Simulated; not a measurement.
HgS:

```
Hg S
1.0
     0.00000    2.92585    2.92585
     2.92585    0.00000    2.92585
     2.92585    2.92585    0.00000
Hg S
1 1
Cartesian
  0.0000 0.0000 0.0000
  4.3888 4.3888 4.3888
```

Measurements of this composition are mostly on another form, of space group No. 152.

```yaml
Program: an electronic-structure code
Task: relaxation of cell and atoms
Functional: BLYP
Dispersion: D3(BJ)
Potentials_or_basis: built-in PAW
Cutoff: "420 eV (not typed: the program's choice for these potentials)"
k_mesh: 8 × 8 × 8
Occupations: fermi-dirac, width 0.05 eV
Spin: no spin polarisation
```

At the start: volume 25.05 Å³/atom.

Q: How do energy, volume and symmetry change on relaxing?

A: It ends after 3 steps and the volume is 26.38 Å³/atom (+5.3 %); space group F-43m (No. 216, to 0.05 Å).

Step by step:
| step | energy change (eV) | largest force (eV/Å) | volume (Å³) |
| --- | --- | --- | --- |
| 1 | 0.0000 | 0.0000 | 50.09 |
| 2 | -0.0247 | 0.0000 | 52.76 |
| 3 | -0.0251 | 0.0000 | 52.76 |

Final structure:
```
Hg S
1.0
     0.00000    2.97691    2.97691
     2.97691    0.00000    2.97691
     2.97691    2.97691    0.00000
Hg S
1 1
Cartesian
  0.0000 0.0000 0.0000
  4.4654 4.4654 4.4654
```

Caveat: the plane-wave basis is chosen anew once the cell has moved, so the energies of steps on either side of that aren't comparable; the PAW data sets come from PBE, with cores solved anew for the run's functional, which leaves a small shift of forces and pressure.

The BLYP+D3(BJ) cell relaxation behind this (2 atoms in its input) took 8.1 s of wall time on 2 threads of Intel Xeon at 2.5 GHz (Skylake/Cascade Lake), with a peak memory of 0.37 GiB. Command: `dft run input.yaml --threads 2 --pin off --max-ram 5632MiB --backend cpu --events-out ev --progress --plain --runs-dir out`. The host was shared, and the program was a development build.
